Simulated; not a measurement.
Input file:

```yaml
crystal:
  lattice:
    - [0.0, 3.674, 3.674]
    - [3.674, 0.0, 3.674]
    - [3.674, 3.674, 0.0]
  atoms:
    - { symbol: Sc, position: [0.0, 0.0, 0.0] }
    - { symbol: Sc, position: [0.25, 0.25, 0.25] }
    - { symbol: Ir, position: [0.625, 0.625, 0.625] }
    - { symbol: Ir, position: [0.125, 0.625, 0.625] }
    - { symbol: Ir, position: [0.625, 0.625, 0.125] }
    - { symbol: Ir, position: [0.625, 0.125, 0.625] }
basis:
  ecutwfc: 420
kpoints:
  mp_grid: { grid: [8, 8, 8] }
hamiltonian:
  xc: pbe
scf:
  occupations: { method: gaussian, width: 0.1 }
output:
  forces: true
  stress: true
  eigenvalues: true
relax:
  adjacent_minimum: "off"
  f_tol: 0.02
  max_steps: 70
  cell: { stress_tol: 0.1 }
```

Run as
```bash
dft run input.yaml --threads 2 --pin off --max-ram 5120MiB --backend cpu --events-out ev --progress --plain --runs-dir out
```

The calculation used DFT PBE, scalar-relativistic, plane waves, PAW.

From the run's log, abridged (final results; tables in files aren't shown):

```
SCF 5 converged in 8 iterations: F = -52017.324195 eV  dr2 = 5.68e-15
SCF converged after 8 iterations
Free energy (F): -52017.324195 eV
Harris-Foulkes:  -52017.324195 eV  (|F-HF|=1.46e-11)
Internal energy: -52017.306268 eV  (E = F + TS)
E sigma→0 (E₀):  -52017.315231 eV
Entropy (-TS):   -0.017927 eV (-2.988 meV/atom)
Fermi energy:    18.720508 eV
--- Per-component energies (eV) ---
  E_band       = -906.027966
  E_kinetic    = 3013.230901
  E_local      = -7417.631850  (includes V_loc(G=0)·N_el)
  E_nonlocal   = 454.734724
  E_hartree    = 2831.656835
  E_xc         = -1282.198883
  E_vxc        = -1460.812802  (∫ρ·V_xc dr)
  E_paw        = -38803.949773  (= ΣΔE_a)
  E_vpaw       = -1158.862861  (= ΣTr[D̂ρ^β])
  E_aug_tail   = 0.000256  (compensation charges beyond the density's cutoff)
  E_ewald      = -10813.148477
  E_smearing   = -0.017927  (= −TS)
--- Forces (eV/Å), atoms counted from 1 ---
  atom   1  Sc     0.00000000     0.00000000     0.00000000
  atom   2  Sc     0.00000000     0.00000000     0.00000000
  atom   3  Ir     0.00000000     0.00000000     0.00000000
  atom   4  Ir     0.00000000     0.00000000     0.00000000
  atom   5  Ir     0.00000000     0.00000000     0.00000000
  atom   6  Ir     0.00000000     0.00000000     0.00000000
--- Stress (GPa, compression-positive) ---
       -0.014759       0.000000       0.000000
        0.000000      -0.014759       0.000000
        0.000000       0.000000      -0.014759
  P = ⅓ Tr σ = -0.0148 GPa (-0.148 kbar)
--- Band table (eV; the first three rows and the last of 29) ---
  k-point 0: bands = ["-73.4032", "-73.3302", "-73.3302", "-73.3302", "-31.0669", "-31.0583", "-30.9993", "-30.4909", "-30.4909", "-30.4909", "-30.2853", "-30.2853", "-29.9800", "-29.9800", "-29.9800", "-29.9564", "-29.9564", "-29.9564", "-9.7170", "-9.7170", "-9.7170", "-9.5843", "-9.5843", "-9.5843", "9.3721", "11.9119", "12.6459", "12.6459", "12.6459", "14.0934", "14.0934", "14.1865", "14.1865", "14.1865", "17.8021", "17.8021", "17.8021", "18.1252", "18.1252", "18.1361", "18.1361", "18.1361", "18.2121", "18.2121", "18.4481", "18.4481", "18.4481", "19.9937", "20.7037", "20.7037", "20.7037", "21.2213", "21.2213", "21.2213"]
  k-point 1: bands = ["-73.4012", "-73.3322", "-73.3302", "-73.3302", "-31.0581", "-31.0481", "-30.9969", "-30.4870", "-30.4811", "-30.4811", "-30.2801", "-30.2801", "-30.0080", "-29.9873", "-29.9873", "-29.9650", "-29.9650", "-29.9564", "-9.7185", "-9.7185", "-9.7153", "-9.5869", "-9.5826", "-9.5826", "9.5377", "12.0403", "12.6949", "12.7457", "12.7457", "14.1218", "14.1493", "14.1493", "14.2764", "14.2764", "17.3761", "17.5191", "17.5191", "17.6096", "17.6096", "18.0727", "18.0727", "18.1176", "18.3764", "18.4948", "18.4948", "18.7937", "18.7937", "19.3523", "20.6166", "20.6166", "21.0846", "21.0846", "21.1876", "21.2212"]
  k-point 2: bands = ["-73.3956", "-73.3379", "-73.3302", "-73.3302", "-31.0571", "-31.0218", "-30.9681", "-30.4745", "-30.4570", "-30.4570", "-30.2614", "-30.2614", "-30.0831", "-30.0262", "-30.0262", "-29.9709", "-29.9709", "-29.9563", "-9.7219", "-9.7219", "-9.7133", "-9.5911", "-9.5786", "-9.5786", "9.9851", "12.3861", "12.8651", "12.9978", "12.9978", "13.9636", "14.2998", "14.2998", "14.5799", "14.5799", "16.5188", "16.8893", "16.8893", "17.0320", "17.0320", "17.3617", "18.0639", "18.0639", "18.0737", "18.5269", "18.5269", "19.1506", "19.2577", "19.2577", "20.2036", "20.2036", "21.0794", "21.0794", "21.2209", "21.6500"]
  k-point 28: bands = ["-73.3668", "-73.3668", "-73.3302", "-73.3302", "-31.0393", "-31.0393", "-30.6755", "-30.6755", "-30.3339", "-30.3339", "-30.2217", "-30.2217", "-30.1725", "-30.1725", "-30.0376", "-30.0376", "-30.0278", "-30.0278", "-9.7431", "-9.7431", "-9.6508", "-9.6508", "-9.5598", "-9.5598", "12.3016", "12.3016", "13.8182", "13.8182", "14.3330", "14.3330", "14.3704", "14.3704", "14.8351", "14.8351", "15.3769", "15.3769", "15.7671", "15.7671", "16.2578", "16.2578", "17.1666", "17.1666", "17.2064", "17.2064", "18.8293", "18.8293", "19.6130", "19.6130", "20.4047", "20.4047", "20.7587", "20.7587", "21.5179", "21.5179"]
--- Relaxed structure (4 steps of the walk, 3 accepted, 1 SCFs on fresh bases) ---
  F+E_penalty+E_count = -52017.32419487 eV   max|allowed force component| = 4.433e-17 eV/Å   (the final SCF, on the basis selected at the relaxed cell)
  cell:  # Å, volume = 101.4442 Å³
    - [0.0, 3.70168193, 3.70168193]
    - [3.70168193, 0.0, 3.70168193]
    - [3.70168193, 3.70168193, 0.0]
  atoms:
    - { symbol: Sc, position: [0.0, 0.0, 0.0] }
    - { symbol: Sc, position: [0.25, 0.25, 0.25] }
    - { symbol: Ir, position: [0.625, 0.625, 0.625] }
    - { symbol: Ir, position: [0.125, 0.625, 0.625] }
    - { symbol: Ir, position: [0.625, 0.625, 0.125] }
    - { symbol: Ir, position: [0.625, 0.125, 0.625] }
```

The relaxation met its thresholds.

It took 23 s on 2 threads of Arm Neoverse V1, with other jobs on the host, peak memory 0.47 GiB.

Spin–orbit coupling is left out, which can shift energies with elements as heavy as these.